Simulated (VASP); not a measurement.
# AlCu3 (Fm-3m) in VASP: a series of runs

The runs below take AlCu3 through single point, with PBE.

All numbers are computed with VASP 6.6.1; they aren't measurements. Logs are shortened: lines on timing, memory, paths and dates and some standing lists are left out, and cuts for length are marked.

## (1) Starting point

It takes space group Fm-3m (No. 225, cubic). The conventional cell has a = 5.776 Å, b = 5.776 Å, c = 5.776 Å, α = 90.00°, β = 90.00°, γ = 90.00°. Around Cu (site symmetry -43m) lie 4 Al at 2.50 Å and 4 Cu at 2.50 Å. Cu (site symmetry m-3m) is surrounded by 8 Cu at 2.50 Å. Around Al (site symmetry m-3m) lie 8 Cu at 2.50 Å.

The cell comes from a database or a generator and needn't be the stable form of this composition.

## (2) Single point, PBE

The input, INCAR:

```
  PREC = Accurate
  ENCUT = 450
  EDIFF = 0.001
  ISMEAR = 0
  SIGMA = 0.1
  LREAL = F
  LASPH = T
  NELM = 100
  ALGO = Normal
  ISIF = 2
  LWAVE = F
  LCHARG = F
  GGA = PE
  NBANDS = 26
  ADDGRID = F
```

The input, KPOINTS:

```
Automatic mesh
0
Gamma
  4 4 4
```

The input, POSCAR:

```
AlCu3
1.0
    0.0000000000      2.8880109880      2.8880109880
    2.8880109880      0.0000000000      2.8880109880
    2.8880109880      2.8880109880      0.0000000000
Cu Al
3 1
Direct
    0.7356810000      0.7300070000      0.7614400000
    0.2731870000      0.2520390000      0.2306780000
    0.5098200000      0.5036970000      0.4975940000
   -0.0032560000      0.0106290000     -0.0174080000
```

Potentials or basis: VASP PAW PBE potentials, release 64 (Cu, Al).

Started as:

```console
cat potpaw_PBE.64/Cu/POTCAR potpaw_PBE.64/Al/POTCAR > POTCAR
mpirun -np 1 vasp_std > vasp.out
```

OUTCAR:

```text
PREC = Accurate
   ENCUT = 450
   EDIFF = 0.001
   ISMEAR = 0
   LREAL = F
   LASPH = T
   NELM = 100
   ISIF = 2
   GGA = PE

 Found     36 irreducible k-points:

 Following reciprocal coordinates:
            Coordinates               Weight
  0.000000  0.000000  0.000000      1.000000
  0.250000  0.000000  0.000000      2.000000
  0.000000  0.250000  0.000000      2.000000
  0.000000  0.000000  0.250000      2.000000
  0.250000  0.250000  0.250000      2.000000
  0.500000  0.000000  0.000000      1.000000
   k-points           NKPTS =     36   k-points in BZ     NKDIM =     36   number of bands    NBANDS=     26
   number of dos      NEDOS =    301   number of ions     NIONS =      4
   total plane-waves  NPLWV =  21952
   dimension x,y,z NGX =    28 NGY =   28 NGZ =   28
   dimension x,y,z NGXF=    56 NGYF=   56 NGZF=   56
   ions per type =               3   1
   NGX,Y,Z   is equivalent  to a cutoff of  11.40, 11.40, 11.40 a.u.
   NGXF,Y,Z  is equivalent  to a cutoff of  22.79, 22.79, 22.79 a.u.
 SYSTEM =  unknown system
   PREC   = accura    normal or accurate (medium, high low for compatibility)
   ISTART =      0    job   : 0-new  1-cont  2-samecut
   ICHARG =      2    charge: 1-file 2-atom 10-const
   ISPIN  =      1    spin polarized calculation?
   LNONCOLLINEAR =      F non collinear calculations
   LSORBIT =      F    spin-orbit coupling
   LASPH  =      T    aspherical Exc in radial PAW
   ENCUT  =  450.0 eV  33.07 Ry    5.75 a.u.   7.06  7.06  7.06*2*pi/ulx,y,z
   NELM   =    100;   NELMIN=  2; NELMDL= -5     # of ELM steps
   EDIFF  = 0.1E-02   stopping-criterion for ELM
   LREAL  =      F    real-space projection
   EDIFFG = 0.1E-01   stopping-criterion for IOM
   NSW    =      0    number of steps for IOM
   IBRION =     -1    ionic relax: 0-MD 1-quasi-New 2-CG
   NFREE  =      0    steps in history (QN), initial steepest desc. (CG)
   ISIF   =      2    stress and relaxation
   ISYM   =      2    0-nonsym 1-usesym 2-fastsym
   POTIM  = 0.5000    time-step for ionic-motion
   TEBEG  =    0.0;   TEEND  =   0.0 temperature during run
   PSTRESS=    0.0 pullay stress
   NELECT =      36.0000    total number of electrons
   NUPDOWN=      -1.0000    fix difference up-down
   EMIN   =  10.00;   EMAX   =-10.00  energy-range for DOS
   EFERMI =   0.00;   METHOD = LEGACY
   ISMEAR =     0;   SIGMA  =   0.10  broadening in eV -4-tet -1-fermi 0-gaus
   EFERMI_NEDOS =   21; number of points for ismear=-14 and -15
   IALGO  =     38    algorithm
   IMIX   =      4    mixing-type and parameters
     AMIX     =   0.40;   BMIX     =  1.00
     AMIX_MAG =   1.60;   BMIX_MAG =  1.00
  volume/ion in A,a.u.               =      12.04        81.28
  Fermi-wavevector in a.u.,A,eV,Ry     =   1.485594  2.807366 30.027919  2.206990
  Thomas-Fermi vector in A             =   2.598986
   LORBIT       =      0    0 simple, 1 ext, 2 COOP (PROOUT), +10 PAW based schemes
   GGA     = PE    functional components
   LHFCALC =     F    Hartree Fock is set to
   AEXX    =    0.0000 exact exchange contribution
   IVDW    =     0    specifies the selected vdW correction
   LEPSILON=     F    determine dielectric tensor
   LRPA    =     F    only Hartree local field effects (RPA)
 non-spin polarized calculation
 Gauss-broadening in eV      SIGMA  =   0.10
  energy-cutoff  :      450.00
  volume of cell :       48.18
 maximum number of plane-waves:      1056
   NGX = 15   NGY = 15   NGZ = 15

 number of electron      36.0000004 magnetization

 Free energy of the ion-electron system (eV)
  ---------------------------------------------------
  ext. energy  EPLUGINS =         0.00000000
  ---------------------------------------------------
  free energy    TOTEN  =       -15.44893029 eV

  energy without entropy =      -15.43285498  energy(sigma->0) =      -15.44089263

 E-fermi :   8.5212     XC(G=0): -12.3195

 val. band max:        8.5198076746   @ k =   0.2500  -0.2500  -0.2500
 cond. band min:       8.5218325405   @ k =  -0.2500   0.2500  -0.2500
 fundamental gap:      0.0020248659
 Fermi energy:         8.5211609658

 k-point     1 :       0.0000    0.0000    0.0000
  band No.  band energies     occupation
      1      -1.9258      2.00000
      2       3.9130      2.00000
      3       3.9606      2.00000
      4       4.0352      2.00000
      5       4.0647      2.00000
      6       4.1001      2.00000
      7       4.8699      2.00000
      8       4.8857      2.00000
      9       4.9077      2.00000
     10       5.8339      2.00000
     11       5.8851      2.00000
     12       5.9460      2.00000
     13       6.0473      2.00000
     14       6.0568      2.00000
     15       6.1719      2.00000
     16       6.1969      2.00000
     17      12.3176      0.00000
     18      12.4145      0.00000
     19      12.4990      0.00000
     20      12.7684      0.00000
     21      12.8786      0.00000
     22      12.9317      0.00000
     23      13.8733      0.00000
     24      15.2101      0.00000
     25      15.4290      0.00000
     26      15.6659      0.00000

 k-point     2 :       0.2500    0.0000    0.0000
  band No.  band energies     occupation
      1      -1.0712      2.00000
      2       3.6047      2.00000
      3       3.9474      2.00000
      4       3.9634      2.00000
      5       4.3600      2.00000
      6       4.4328      2.00000
      7       4.7611      2.00000
      8       4.8513      2.00000
      9       4.8694      2.00000
     10       5.4618      2.00000
     11       5.5083      2.00000
     12       5.6196      2.00000
     13       6.0386      2.00000
     14       6.1420      2.00000
     15       6.1781      2.00000
     16       6.1908      2.00000
     17       8.1133      2.00000
     18      11.2778      0.00000
     19      11.3569      0.00000
     20      12.6100      0.00000
     21      13.1041      0.00000
     22      13.2124      0.00000
     23      14.6307      0.00000
     24      15.8406      0.00000
     25      15.8765      0.00000
     26      16.7913      0.00000

 k-point     3 :       0.0000    0.2500    0.0000
  band No.  band energies     occupation
      1      -1.0713      2.00000
      2       3.6142      2.00000
      3       3.9441      2.00000
      4       3.9647      2.00000
      5       4.3431      2.00000
      6       4.4374      2.00000
      7       4.7530      2.00000
      8       4.8392      2.00000
      9       4.8622      2.00000
     10       5.4569      2.00000
     11       5.4930      2.00000
     12       5.6421      2.00000
     13       6.0369      2.00000
     14       6.1567      2.00000
     15       6.1938      2.00000
     16       6.1970      2.00000
     17       8.1364      2.00000
     18      11.2565      0.00000
     19      11.3521      0.00000
     20      12.6048      0.00000
     21      13.0829      0.00000
     22      13.2183      0.00000
     23      14.6190      0.00000
     24      15.8395      0.00000
     25      15.8950      0.00000
     26      16.8006      0.00000

 k-point     4 :       0.0000    0.0000    0.2500
  band No.  band energies     occupation
      1      -1.0739      2.00000
      2       3.6632      2.00000
      3       3.9284      2.00000
      4       3.9459      2.00000
      5       4.3449      2.00000
      6       4.3976      2.00000
      7       4.6939      2.00000
      8       4.8139      2.00000
      9       4.8178      2.00000
     10       5.4681      2.00000
     11       5.5247      2.00000
     12       5.6464      2.00000
     13       6.1002      2.00000
     14       6.1397      2.00000
     15       6.2202      2.00000
     16       6.2475      2.00000
     17       8.2183      1.99998
     18      11.2682      0.00000
     19      11.3231      0.00000
     20      12.6297      0.00000
     21      13.0408      0.00000
     22      13.0714      0.00000
     23      14.5942      0.00000
     24      15.8644      0.00000
     25      15.9397      0.00000
     26      16.8250      0.00000

 k-point     5 :       0.2500    0.2500    0.2500
  band No.  band energies     occupation
      1      -1.0739      2.00000
      2       3.6604      2.00000
      3       3.9269      2.00000
      4       3.9487      2.00000
      5       4.3446      2.00000
      6       4.4070      2.00000
      7       4.6866      2.00000
      8       4.8150      2.00000
      9       4.8254      2.00000
     10       5.4660      2.00000
     11       5.5257      2.00000
     12       5.6440      2.00000
     13       6.0887      2.00000
     14       6.1386      2.00000
     15       6.2266      2.00000
     16       6.2461      2.00000
     17       8.2155      1.99998
     18      11.2648      0.00000
     19      11.3256      0.00000
     20      12.6165      0.00000
     21      13.0632      0.00000
     22      13.0699      0.00000
     23      14.6044      0.00000
     24      15.8612      0.00000
     25      15.9332      0.00000
     26      16.8231      0.00000

 k-point     6 :       0.5000    0.0000    0.0000
  band No.  band energies     occupation
      1       1.1367      2.00000
      2       1.4180      2.00000
      3       4.0711      2.00000
      4       4.0900      2.00000
      5       4.6306      2.00000
      6       4.6909      2.00000
      7       4.7061      2.00000
      8       4.8049      2.00000
      9       4.8707      2.00000
     10       5.1586      2.00000
     11       5.2359      2.00000
     12       5.3073      2.00000
     13       5.9668      2.00000
     14       6.1003      2.00000
     15       6.1993      2.00000
     16       6.2150      2.00000
     17       6.4422      2.00000
     18      11.1969      0.00000
     19      11.4377      0.00000
     20      11.5608      0.00000
     21      11.8287      0.00000
     22      12.3664      0.00000
     23      14.2966      0.00000
     24      19.1692      0.00000
     25      19.4239      0.00000
     26      20.6290      0.00000

 [... further k-points ...]
[... 5 lines left out ...]
  --------------------------------------------------------------------------------------
  -------------------------------------------------------------------------------------
  Total        2.5058917      2.4921982      2.3564701      0.0649517     -0.0231461      0.0544824
  in kB       83.3386298     82.8832265     78.3693042      2.1601024     -0.7697729      1.8119256
  external PRESSURE =      81.5303868 kB  Pullay stress =       0.0000000 kB

 VOLUME and BASIS-vectors are now :
 -----------------------------------------------------------------------------
  energy-cutoff  :      450.00
  volume of cell :       48.18
      direct lattice vectors                 reciprocal lattice vectors
     0.000000000  2.888010988  2.888010988    -0.173129535  0.173129535  0.173129535
     2.888010988  0.000000000  2.888010988     0.173129535 -0.173129535  0.173129535
     2.888010988  2.888010988  0.000000000     0.173129535  0.173129535 -0.173129535

 POSITION                                       TOTAL-FORCE (eV/Angst)
 -----------------------------------------------------------------------------------
      4.30732      4.32370      4.23292         0.244247     -0.051257      0.847773
      1.39409      1.45517      1.51686         0.310916     -0.202366     -0.312647
      2.89174      2.90942      2.92705        -0.330777     -0.257551     -0.329628
      2.86843      5.71634      2.90930        -0.224387      0.511174     -0.205497
 -----------------------------------------------------------------------------------
    total drift:                               -0.001736     -0.001205      0.000693

  FREE ENERGIE OF THE ION-ELECTRON SYSTEM (eV)
  ---------------------------------------------------
  free  energy   TOTEN  =       -15.4489302928 eV

  energy  without entropy=      -15.4328549755  energy(sigma->0) =      -15.44089263
```

Wall time 24 s (1 thread of Intel Xeon Platinum 8259CL at 2.50GHz (Skylake/Cascade Lake), shared host); peak memory 0.17 GiB.

These settings aren't checked as converged: the numbers below hold their error.

What came out:

* Free energy: -15.4489 eV
* Pressure: 8.2 GPa
* Largest force: 0.884 eV/Å
* Band gap on the k mesh: none (metal or under the smearing width)

Caveat: the k mesh is coarse (spacing up to 0.47 Å⁻¹), so the values aren't converged.

## (3) Single point, PBE

INCAR: that of step 2 with these lines changed.

```diff
@@ -2,3 +2,3 @@
   ENCUT = 450
-  EDIFF = 0.001
+  EDIFF = 1E-4
   ISMEAR = 0
```

KPOINTS is that of step 2.

The input, POSCAR:

```
AlCu3
1.0
    0.0000000000      2.8880109880      2.8880109880
    2.8880109880      0.0000000000      2.8880109880
    2.8880109880      2.8880109880      0.0000000000
Cu Al
3 1
Direct
    0.7500000000      0.7500000000      0.7500000000
    0.2500000000      0.2500000000      0.2500000000
    0.5000000000      0.5000000000      0.5000000000
    0.0000000000      0.0000000000      0.0000000000
```

Potentials or basis: VASP PAW PBE potentials, release 64 (Cu, Al).

Started as:

```console
cat potpaw_PBE.64/Cu/POTCAR potpaw_PBE.64/Al/POTCAR > POTCAR
mpirun -np 1 vasp_std > vasp.out
```

Wall time 9.5 s (1 thread of Intel Xeon Platinum 8259CL at 2.50GHz (Skylake/Cascade Lake), shared host); peak memory 0.15 GiB.

The run converged, but some of its settings lie outside the range that counts as converged, so its numbers aren't taken as properties of the crystal.

Results:

- Free energy: -15.5353 eV
- Pressure: 5.8 GPa
- Band gap on the k mesh: none (metal or under the smearing width)

Caveat: the k mesh is coarse (spacing up to 0.47 Å⁻¹), so the values aren't converged.

[end of part 1 of 3]
